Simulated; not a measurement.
**Defect calculation, host GaP**

Theory: DFT PBE, scalar-relativistic, plane waves, PAW. (420 eV cutoff, 2×2×2 k-mesh, Gaussian smearing of 0.01 eV, collinear spin in charge 0 alone)

Host crystal, relaxed:

```yaml
crystal:
  lattice:
    - [0.00000, 2.75256, 2.75256]
    - [2.75256, 0.00000, 2.75256]
    - [2.75256, 2.75256, 0.00000]
  atoms:
    - { symbol: Ga, position: [0.00000, 0.00000, 0.00000] }
    - { symbol: P, position: [0.75000, 0.75000, 0.75000] }
```

Supercell of 16 atoms, rows in host cell vectors: 0 -2 2; 0 0 2; -2 0 2. Atoms relax at the host's cell from a start displaced at random by 0.06 Å near the defect, so other minima may exist. The cell is small, so energies carry finite-size errors of tenths of an eV. The host's Kohn–Sham gap is 1.58 eV. Atoms are taken from and returned to the elements' standard states. Charged cells are corrected for image charges with the computed static dielectric tensor (mean 12.9) and aligned with the host's potential at far atoms (alignment terms reach 0.19 eV; the program doubts the alignment in some charges, where it is up to 0.19 eV). No band-filling term is added, and the Fermi level counts from the host's valence band top.

The defect is a foreign atom on a Ga site at (0.000, 0.000, 0.000) of the host cell.

| charge | E_f at the valence band top (eV) | over the neutral state (eV) | moment (μB) | largest move (Å) | atoms near the site |
| --- | --- | --- | --- | --- | --- |
| 0 | 0.68 | 0.00 | 0.25 | 0.10 | 3 P at 2.44 Å, 1 P at 2.47 Å |
| -1 | 0.99 | 0.31 | 0.00 | 0.05 | 3 P at 2.42 Å, 1 P at 2.43 Å |

Among the charges computed the stable one is 0 at the valence band top, changing to -1 at 0.31 eV. In charge 0 the cell has partly filled bands: a level of the defect may be part filled, the carrier may sit in the host's bands, or levels may cross between the k points, so transitions that involve it are doubtful. Fractional moments come from partly filled bands of the small cell.

Task: Which element is it? Judge by the nearest distance in charge 0 and covalent radii.
A. O
B. Mg
C. Al
D. As
E. S

Result: B. The nearest neighbour is P at 2.44 Å, and the summed covalent radii with P are 2.28 Å for Al, 2.26 Å for As, 2.48 Å for Mg, 1.73 Å for O, 2.12 Å for S, so Mg fits best. Bonds can miss such sums by a tenth of an ångström or more.

Cost: 3 runs of about 16 core-minutes in all, on Intel Xeon Processor @ 2.70GHz (shared hosts).